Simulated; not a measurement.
Runs of the program on FePt (Tetraferroplatinum). It takes space group P4/mmm (No. 123, tetragonal). Conventional cell: a = 2.724 Å, b = 2.724 Å, c = 3.720 Å, α = 90.00°, β = 90.00°, γ = 90.00°. Around Pt (site symmetry 4/mmm) lie 8 Fe at 2.68 Å and 4 Pt at 2.72 Å. Fe (site symmetry 4/mmm) is surrounded by 8 Pt at 2.68 Å and 4 Fe at 2.72 Å.

```tsv
fixed moment (μB)	pressure (GPa)	moment (μB)
4.5	(a)	4.50
6.0	42.0	6.00
0.8	-11.2	0.80
3.8	8.3	3.80
1.5	-8.1	1.50
```

Alike in all rows: task single point; level PBE; potentials or basis built-in PAW; spin collinear, ferromagnetic start; cell as given; k mesh 8 × 8 × 6; cutoff (eV) 420; smearing fermi-dirac 0.05 eV.

Estimate the missing entries.

(a) 16.2.

Caveats: the total moment is fixed, so each spin has its own Fermi level; the thresholds are loose for stress; the pressure on the cell as given is tens of GPa (some runs).

Run times: 5 timed runs behind this (PBE single point; inputs of 2 atoms) needed 2.2 to 3.5 s of wall time each (median 2.6 s), on 2 threads of Arm Neoverse V2. The hosts were shared, so the times are rough. The program was a development build.
